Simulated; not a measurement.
## LiBr under changes of volume

One of the cells (20.812 Å³/atom); the others are scaled copies at fixed shape and fractional positions:

```
CELL_PARAMETERS angstrom
0.00000 2.75065 2.75065
2.75065 0.00000 2.75065
2.75065 2.75065 0.00000
ATOMIC_POSITIONS crystal
Br 0.50000 0.50000 0.50000
Li 0.00000 0.00000 0.00000
```

* Program: an electronic-structure code
* Functional: PBEsol
* Potentials or basis: all-electron LAPW, scalar-relativistic
* Cutoff: 156 eV (chosen from the basis error)
* Basis error allowed: 0.0005 eV/atom
* k mesh: 8 × 8 × 8
* Occupations: fermi-dirac, width 0.05 eV
* Spin: no spin polarisation

| volume (Å³/atom) | energy over the lowest point (meV/atom) | pressure (GPa) | gap on the mesh (eV) |
| --- | --- | --- | --- |
| 19.563 | 0.08 | 0.3 | 5.04 |
| 19.979 | 0.00 | -0.3 | 4.94 |
| 20.395 | 1.42 | -0.8 | 4.85 |
| 20.812 | 4.17 | -1.3 | 4.76 |
| 21.228 | 8.11 | -1.7 | 4.68 |
| 21.644 | ? | ? | ? |
| 22.060 | 19.08 | -2.5 | 4.53 |

What does the run at 21.644 Å³/atom give?

Energy over the lowest point 13.12 meV/atom; pressure -2.1 GPa; gap on the mesh 4.60 eV.

Worked out: A Birch-Murnaghan fit of order 3 (a polynomial in V^(-2/3)) to the other rows has its minimum at 19.79 Å³/atom with B0 = V·E''(V) = 29 GPa and B' = 4.3. It gives 13.12 meV/atom at 21.644 Å³/atom, against the run's 13.12, and -dE/dV = -2.1 GPa, against -2.1. A straight line through the other rows of the gap, of slope -4.24 eV per unit of ln V (its deformation potential), gives 4.60 eV, against the run's 4.60.

Energies are extrapolated to zero smearing.

Spin-orbit coupling on Br is left out.

Time and hardware: 7 timed runs behind this (PBEsol single point; inputs of 2 atoms) needed 3.2 to 3.3 s of wall time each (median 3.2 s), on one thread of Arm Neoverse V2. Launch command: `dft run input.yaml --threads 1 --pin off --max-ram 3072MiB --backend cpu --events-out ev --progress --plain --runs-dir out`. The hosts were shared, so the times are rough. The program was a development build.
